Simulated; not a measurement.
# Cu2O (Cuprite) (Pn-3m): reference runs

How does Cu2O (Cuprite) come out in PBE? The cell is run as given and disturbed.

Program: an electronic-structure code. These are calculated values, not measurements. Logs are shortened: lines on timing, memory, paths and dates and some standing lists are left out, and cuts for length are marked.

**What was measured.**

“Importance of surface oxygen vacancies for ultrafast hot carrier relaxation and transport in Cu2O”, 2021, arxiv:2103.03167 quotes, for a bulk crystal of Cu2O: band gap 2.17 eV (direct).

How close the calculation comes is told below.

## 1. The crystal as given

It takes space group Pn-3m (No. 224, cubic). The conventional cell has a = 4.260 Å, b = 4.260 Å, c = 4.260 Å, α = 90.00°, β = 90.00°, γ = 90.00°. Cu (site symmetry -3m) has 2 O at 1.84 Å as nearest neighbours. O (site symmetry -43m) is surrounded by 4 Cu at 1.84 Å.

## 2. Single point, PBE

input.yaml

```yaml
crystal:
  lattice:
    - [4.26, 0.0, 0.0]
    - [0.0, 4.26, 0.0]
    - [0.0, 0.0, 4.26]
  atoms:
    - { symbol: Cu, position: [0.75, 0.25, 0.75] }
    - { symbol: Cu, position: [0.75, 0.75, 0.25] }
    - { symbol: Cu, position: [0.25, 0.75, 0.75] }
    - { symbol: Cu, position: [0.25, 0.25, 0.25] }
    - { symbol: O, position: [0.5, 0.5, 0.5] }
    - { symbol: O, position: [0.0, 0.0, 0.0] }
kpoints:
  mp_grid: { grid: [6, 6, 6] }
scf:
  occupations: { method: fermi_dirac, width: 0.05 }
hamiltonian:
  xc: pbe
  pseudopotentials: { kind: all_electron, lapw: { basis_error: 0.001 } }
output:
  forces: true
  stress: true
  eigenvalues: true
  populations: true
```

Potentials or basis: all-electron LAPW, scalar-relativistic.

Run with:

```
dft run input.yaml --threads 4 --pin off --max-ram 12288MiB --backend cpu --events-out ev --progress --plain --runs-dir out
```

What it wrote:

```text
Warning: RAYON_NUM_THREADS=4 ignored (pool sized by the plan → 4); use --threads N
Cu: projections on atomic orbitals take those of the free atom 1s2 2s2 2p6 3s2 3p6 3d10 4s1, of charge +0.00 (hamiltonian.pseudopotentials.projection_atoms)
O: projections on atomic orbitals take those of the free atom 1s2 2s2 2p4, of charge +0.00 (hamiltonian.pseudopotentials.projection_atoms)
LAPW: plane waves up to 11.398 Å⁻¹, error target 1.0e-3 eV per atom; small_component_spin mean_spin; O in spheres of 0.824 Å, 8 of its electrons in bands, Dirac shells []; Cu in spheres of 1.020 Å, 19 of its electrons in bands, Dirac shells [] (how accurate: hamiltonian.pseudopotentials.lapw.basis_error, Limitations)
Engine: dft, x86_64-unknown-linux-gnu
Pseudopotentials: kind: all_electron
Pseudopotential: Cu, LAPW, valence charge 19, lapw/all_electron/scalar/gaussian/Cu, Koelling and Harmon's equation, gaussian nucleus
Pseudopotential: O, LAPW, valence charge 8, lapw/all_electron/scalar/gaussian/O, Koelling and Harmon's equation, gaussian nucleus
Functional definition: PBE
  parameter kappa = 0.804
  parameter beta = 0.06672455060314922
  exchange = pbe_x(kappa = kappa, mu = beta*pi^2/3)
  correlation = pbe_c(beta = beta)
Crystal: 6 atoms, lattice volume = 77.309 Å³
Basis set: ecut = 494.95672002454495 eV, 1935 PW (Γ), exchange–correlation at level 2
Bands: 56, of which v1, the nominal top of the filled ones, is band 46 counted from 1 (45 counted from 0)
Symmetry: 48 space group operations
Space group: Pn-3m (ITA 224), of the structure as read, at distance tolerance 4.3e-5 Å
k-points: 20 of 216
Non-local potential: Cu, projectors of the file, none
Non-local potential: O, projectors of the file, none
Initial density: superposition of atomic densities (chi_scale 0.1, normalization cell, long waves kept (reshape's long-wave potential 0.00 eV rms))
Initial wavefunctions: plane waves of lowest kinetic energy (no species holds an atomic orbital)
Functional: x = pbe(κ = 0.804, μ = 0.2195149727645171), c = pbe(β = 0.06672455060314922)
iter 1 solved again at ethr=1.31e-2 eV; its pass at ethr=1.00e-1 eV (dr2=1.21e1 eV) is discarded
SCF iter   1: F=—  HF=-184237.419184 eV  |F-HF|=—  |Δ(HF+E_count)|=         —  Δρ=1.25e-1  dr2=1.21e1  ethr=1.31e-2  ⟨swp⟩=2.0  Hψ=6994  notcnv=0
preconditioner: auto → Kerker (q_TF=auto, 2.809 Å⁻¹)  [metal: Δε(μ)=0.120 eV  Ē_g=10.207 eV  σ=0.050 eV  W_gap=0.47  n_scr=26 (ndim 8)  ℏωp=31.6 eV  f_vac=0.005  D(μ)=0.24/eV (n_scr^D=0)]
SCF iter   2: F=—  HF=-184238.490570 eV  |F-HF|=—  |Δ(HF+E_count)|=    1.07e0  Δρ=5.92e-2  dr2=2.11e0  ethr=1.31e-2  ⟨swp⟩=3.0  Hψ=3623  notcnv=0
preconditioner: auto → Resta (q_TF=auto, 2.809 Å⁻¹)  ε∞=7.9  [insulator: Δε(μ)=0.713 eV  Ē_g=12.021 eV  σ=0.050 eV  W_gap=1.00  n_scr=26 (ndim 8)  ℏωp=31.6 eV  f_vac=0.009  D(μ)=0.00/eV (n_scr^D=0)  ε∞_Penn≈7.9]
SCF iter   3: F=—  HF=-184231.487076 eV  |F-HF|=—  |Δ(HF+E_count)|=    7.00e0  Δρ=2.19e-2  dr2=5.27e-1  ethr=2.29e-3  ⟨swp⟩=3.0  Hψ=3805  notcnv=0
SCF iter   4: F=—  HF=-184231.377984 eV  |F-HF|=—  |Δ(HF+E_count)|=         —  Δρ=1.38e-2  dr2=2.12e-1  ethr=5.73e-4  ⟨swp⟩=2.0  Hψ=3399  notcnv=0
the basis was enlarged: its passes take 1.1 MiB over the memory plan, 4 of 4 planned eigensolver slots
iter 5 solved again at ethr=1.14e-5 eV; its pass at ethr=2.30e-4 eV (dr2=1.05e-2 eV) is discarded
SCF iter   5: F=—  HF=-184231.340111 eV  |F-HF|=—  |Δ(HF+E_count)|=   3.79e-2  Δρ=4.65e-3  dr2=1.05e-2  ethr=1.14e-5  ⟨swp⟩=2.0  Hψ=5682  notcnv=0
SCF iter   6: F=—  HF=-184231.332234 eV  |F-HF|=—  |Δ(HF+E_count)|=   7.88e-3  Δρ=5.14e-4  dr2=2.46e-4  ethr=1.14e-5  ⟨swp⟩=2.0  Hψ=3204  notcnv=0
SCF iter   7: F=—  HF=-184231.332230 eV  |F-HF|=—  |Δ(HF+E_count)|=   4.06e-6  Δρ=1.75e-4  dr2=2.85e-5  ethr=2.67e-7  ⟨swp⟩=2.0  Hψ=3202  notcnv=0
SCF iter   8: F=—  HF=-184231.332236 eV  |F-HF|=—  |Δ(HF+E_count)|=   5.28e-6  Δρ=6.39e-5  dr2=3.39e-6  ethr=3.10e-8  ⟨swp⟩=3.0  Hψ=3361  notcnv=0
SCF iter   9: F=—  HF=-184231.332235 eV  |F-HF|=—  |Δ(HF+E_count)|=   4.79e-7  Δρ=2.03e-5  dr2=3.08e-7  ethr=3.68e-9  ⟨swp⟩=2.0  Hψ=3202  notcnv=0
SCF iter  10: F=-184231.332235 eV  HF=-184231.332235 eV  |F-HF|=6.94e-8  |Δ(HF+E_count)|=   1.28e-7  Δρ=6.23e-6  dr2=3.10e-8  ethr=3.34e-10  ⟨swp⟩=2.0  Hψ=3202  notcnv=0
SCF 1 converged in 10 iterations: F = -184231.332235 eV  dr2 = 3.10e-8
SCF converged after 10 iterations
Free energy (F): -184231.332235 eV
Harris-Foulkes:  -184231.332235 eV  (|F-HF|=6.94e-8)
Internal energy: -184231.332153 eV  (E = F + TS)
E sigma→0 (E₀):  -184231.332194 eV
Entropy (-TS):   -0.000082 eV (-0.014 meV/atom)
Fermi energy:    11.244742 eV
--- Per-component energies (eV) ---
  E_band       = -3822.785973
  E_kinetic    = 187324.990435
  E_xc         = -7826.178090
  E_electrostatic = -363730.144498  (all electrons and nuclei)
  E_smearing   = -0.000082  (= −TS)
  E_closure    = 0.000000  (closes the sum)
  E_atoms      = -184203.936833  (free atoms, spherical and without spin; not in F)
  Σ components = -184231.332235   (vs F -184231.332235, Δ=0.00e0)
  Basis errors (estimates in eV, not in F): energy 4.8e-4 per atom: plane waves 4.3e-4 (2.6e-4 summed), levels above the bands 3.8e-96, relativity 1.1e-7, radial functions 4.4e-5, core shells 3.2e-8; eigenvalues (radial functions only) 6.9e-6; not estimated: angular momenta, meshes, grids; target (lapw.basis_error) 1.0e-3; muffin-tin radii O 0.824 Å, Cu 1.020 Å
--- Forces (eV/Å), atoms counted from 1 ---
  atom   1  Cu    -0.00000000     0.00000000    -0.00000000
  atom   2  Cu    -0.00000000     0.00000000    -0.00000000
  atom   3  Cu    -0.00000000     0.00000000    -0.00000000
  atom   4  Cu    -0.00000000     0.00000000    -0.00000000
  atom   5  O     -0.00000000    -0.00000000     0.00000000
  atom   6  O     -0.00000000     0.00000000    -0.00000000
  max |Σ_I F_I| component: 4.34e-19 eV/Å
--- Stress (GPa, compression-positive) ---
        3.214117      -0.000000       0.000000
       -0.000000       3.214117       0.000000
        0.000000       0.000000       3.214117
  P = ⅓ Tr σ = 3.2141 GPa (32.141 kbar)
--- Band table (eV; the first three rows and the last of 20) ---
  k-point 0: bands = ["-496.3803", "-496.3803", "-101.1453", "-101.1438", "-101.1438", "-101.1438", "-58.6903", "-58.6763", "-58.6763", "-58.6763", "-58.4740", "-58.4740", "-58.4664", "-58.4664", "-58.4664", "-58.4630", "-58.4630", "-58.4630", "-9.2856", "-8.5349", "3.6301", "3.6301", "3.6301", "6.0248", "6.0691", "6.0691", "6.0691", "7.8952", "7.8952", "8.0265", "8.0265", "8.0265", "8.9086", "8.9086", "9.0229", "9.0229", "9.0229", "9.1691", "9.1691", "9.1691", "9.3590", "9.3590", "9.3590", "10.9273", "10.9273", "10.9273", "11.4657", "12.1325", "12.1325", "18.8376", "18.8376", "18.8376", "20.2056", "20.2056", "20.2056", "21.4316"]
  k-point 1: bands = ["-496.3803", "-496.3803", "-101.1452", "-101.1439", "-101.1438", "-101.1438", "-58.6893", "-58.6772", "-58.6763", "-58.6763", "-58.4735", "-58.4733", "-58.4669", "-58.4662", "-58.4662", "-58.4637", "-58.4631", "-58.4631", "-9.2347", "-8.5842", "3.6994", "3.7328", "3.7328", "5.4715", "5.8104", "5.8104", "6.4867", "7.9442", "8.0279", "8.0538", "8.2173", "8.2173", "8.8964", "8.9283", "8.9636", "9.0610", "9.0610", "9.0746", "9.2235", "9.2235", "9.2246", "9.3364", "9.3364", "10.0599", "10.8591", "10.8591", "11.7046", "12.5704", "13.0527", "18.3674", "18.7059", "18.7059", "18.8832", "19.6254", "19.6254", "22.4436"]
  k-point 2: bands = ["-496.3803", "-496.3803", "-101.1449", "-101.1442", "-101.1438", "-101.1438", "-58.6868", "-58.6798", "-58.6762", "-58.6762", "-58.4721", "-58.4713", "-58.4683", "-58.4658", "-58.4658", "-58.4658", "-58.4636", "-58.4636", "-9.0960", "-8.7200", "3.9166", "4.0087", "4.0087", "4.8391", "5.2992", "5.2992", "6.9435", "7.9331", "8.0947", "8.3282", "8.5365", "8.5365", "8.7095", "8.7813", "8.8682", "8.9823", "9.0123", "9.0123", "9.1360", "9.1853", "9.2616", "9.2616", "9.5191", "9.5191", "10.6766", "10.6766", "12.3546", "13.6516", "13.6610", "16.9154", "18.4433", "18.4433", "18.5611", "18.8655", "18.8655", "22.2155"]
  k-point 19: bands = ["-496.3803", "-496.3803", "-101.1443", "-101.1441", "-101.1441", "-101.1441", "-58.6908", "-58.6762", "-58.6762", "-58.6762", "-58.4732", "-58.4732", "-58.4732", "-58.4634", "-58.4634", "-58.4632", "-58.4632", "-58.4632", "-9.1070", "-8.6126", "3.7268", "3.7268", "3.7268", "5.1879", "5.1879", "5.1879", "7.6851", "7.6851", "7.6851", "8.4013", "8.4013", "8.6275", "8.6275", "8.6275", "8.9792", "8.9792", "8.9792", "9.1804", "9.1804", "9.1804", "9.3048", "9.3048", "9.9487", "10.3549", "10.3549", "10.3549", "13.3434", "13.3434", "13.3434", "15.7954", "15.7954", "15.7954", "17.9818", "18.5974", "24.8070", "24.8070"]
--- Löwdin populations: 6 sites ---
  site symbol       q [e]
     0     Cu     28.4316
     1     Cu     28.4316
     2     Cu     28.4316
     3     Cu     28.4316
     4      O      8.9574
     5      O      8.9574
  spilling = 0.002718 (of n_electrons = 132.000000)
```

It took 9.7 s on 4 threads of Intel Xeon Platinum 8488C (Sapphire Rapids), shared host; peak memory 0.72 GiB.

What came out:

* Free energy: -184231.3322 eV
* Pressure: 3.2 GPa
* Band gap on the k mesh: 0.54 eV, direct
* Loewdin charges: Cu +0.57; O -0.96 e

Caveat: the atomic charges don't sum to the cell's charge.

## 3. Single point, PBE (atoms moved at random, drawn with an rms of 0.05 Å)

input.yaml

```yaml
crystal:
  lattice:
    - [4.26, 0.0, 0.0]
    - [0.0, 4.26, 0.0]
    - [0.0, 0.0, 4.26]
  atoms:
    - { symbol: Cu, position: [0.749158, 0.238441, 0.741063] }
    - { symbol: Cu, position: [0.749895, 0.745854, 0.236654] }
    - { symbol: Cu, position: [0.244385, 0.754534, 0.755755] }
    - { symbol: Cu, position: [0.255272, 0.254842, 0.248605] }
    - { symbol: O, position: [0.496757, 0.508016, 0.504654] }
    - { symbol: O, position: [-0.001274, 0.002518, -0.000322] }
kpoints:
  mp_grid: { grid: [6, 6, 6] }
scf:
  occupations: { method: fermi_dirac, width: 0.05 }
hamiltonian:
  xc: pbe
  pseudopotentials: { kind: all_electron, lapw: { basis_error: 0.001 } }
output:
  forces: true
  stress: true
  eigenvalues: true
  populations: true
```

Potentials or basis: all-electron LAPW, scalar-relativistic.

Run with:

```
dft run input.yaml --threads 4 --pin off --max-ram 12288MiB --backend cpu --events-out ev --progress --plain --runs-dir out
```

What it wrote:

```text
Warning: RAYON_NUM_THREADS=4 ignored (pool sized by the plan → 4); use --threads N
Cu: projections on atomic orbitals take those of the free atom 1s2 2s2 2p6 3s2 3p6 3d10 4s1, of charge +0.00 (hamiltonian.pseudopotentials.projection_atoms)
O: projections on atomic orbitals take those of the free atom 1s2 2s2 2p4, of charge +0.00 (hamiltonian.pseudopotentials.projection_atoms)
LAPW: plane waves up to 11.600 Å⁻¹, error target 1.0e-3 eV per atom; small_component_spin mean_spin; O in spheres of 0.809 Å, 8 of its electrons in bands, Dirac shells []; Cu in spheres of 1.005 Å, 19 of its electrons in bands, Dirac shells [] (how accurate: hamiltonian.pseudopotentials.lapw.basis_error, Limitations)
[... 5 set-up lines as earlier in the session ...]
[... 67 lines left out ...]
  k-point 1: bands = ["-496.4256", "-496.3312", "-101.1778", "-101.1407", "-101.1356", "-101.1287", "-58.7251", "-58.6766", "-58.6673", "-58.6570", "-58.4955", "-58.4942", "-58.4683", "-58.4650", "-58.4603", "-58.4572", "-58.4552", "-58.4525", "-9.2507", "-8.5610", "3.6723", "3.7329", "3.7637", "5.4627", "5.7908", "5.8217", "6.5088", "7.9433", "8.0289", "8.0482", "8.2104", "8.2310", "8.8930", "8.9253", "8.9592", "9.0407", "9.0569", "9.0911", "9.2128", "9.2295", "9.2464", "9.3345", "9.3443", "10.0572", "10.8411", "10.8559", "11.6967", "12.5758", "13.0476", "18.3549", "18.6586", "18.7343", "18.8922", "19.6149", "19.6475", "22.4431"]
  k-point 2: bands = ["-496.4256", "-496.3312", "-101.1778", "-101.1407", "-101.1356", "-101.1287", "-58.7248", "-58.6759", "-58.6679", "-58.6574", "-58.4953", "-58.4940", "-58.4681", "-58.4640", "-58.4611", "-58.4573", "-58.4557", "-58.4527", "-9.1258", "-8.6827", "3.8848", "3.9934", "4.0418", "4.8405", "5.3036", "5.3197", "6.9535", "7.9349", "8.0922", "8.3223", "8.5201", "8.5377", "8.7068", "8.7727", "8.8692", "8.9747", "9.0043", "9.0219", "9.1318", "9.1649", "9.2577", "9.2750", "9.5209", "9.5604", "10.6539", "10.6814", "12.3454", "13.6417", "13.6618", "16.9177", "18.3901", "18.4818", "18.5588", "18.8435", "18.8978", "22.1985"]
  k-point 111: bands = ["-496.4256", "-496.3312", "-101.1778", "-101.1407", "-101.1356", "-101.1288", "-58.7253", "-58.6771", "-58.6671", "-58.6568", "-58.4957", "-58.4944", "-58.4701", "-58.4628", "-58.4617", "-58.4567", "-58.4551", "-58.4517", "-9.1289", "-8.5832", "3.6765", "3.7429", "3.7609", "5.1870", "5.1918", "5.1989", "7.6717", "7.6918", "7.6942", "8.3990", "8.4018", "8.6226", "8.6255", "8.6347", "8.9726", "8.9785", "8.9806", "9.1729", "9.1753", "9.1916", "9.3002", "9.3043", "9.9445", "10.3325", "10.3476", "10.3515", "13.2818", "13.3759", "13.4099", "15.7058", "15.7499", "15.8915", "17.9859", "18.5881", "24.8157", "24.8231"]
--- Löwdin populations: 6 sites ---
  site symbol       q [e]
     0     Cu     28.4321
     1     Cu     28.4315
     2     Cu     28.4257
     3     Cu     28.4343
     4      O      8.9583
     5      O      8.9572
  spilling = 0.002735 (of n_electrons = 132.000000)
```

Run time: 2 min. Hardware: 4 threads of Intel Xeon Platinum 8488C (Sapphire Rapids), shared host; peak memory 1.6 GiB.

What came out:

* Free energy: -184231.2989 eV
* Pressure: 3.3 GPa
* Largest force: 0.575 eV/Å
* Band gap on the k mesh: 0.54 eV, direct
* Loewdin charges: Cu +0.57; O -0.96 e

Forces on the atoms (eV/Å):
```
Cu  -0.273  0.400 -0.166
Cu  -0.316 -0.207  0.434
Cu   0.311 -0.250 -0.276
Cu  -0.158 -0.060 -0.044
O    0.294 -0.155 -0.159
O    0.142  0.272  0.211
```

Caveat: the atomic charges don't sum to the cell's charge.

## 4. How close it comes

Step 2. Measured gap of Cu2O: 2.17 eV (direct; quoted in “Importance of surface oxygen vacancies for ultrafast hot carrier relaxation and transport in Cu2O”, 2021, arxiv:2103.03167). This calculation gives 0.54 eV (-1.63 eV). So large a miss can be the level of theory's own, or it may mean another phase, state or a wrong row. The value is that of PBE on a finite k mesh, which can miss the band edges, without temperature or zero-point motion. Semilocal functionals fall short of measured gaps as a rule.
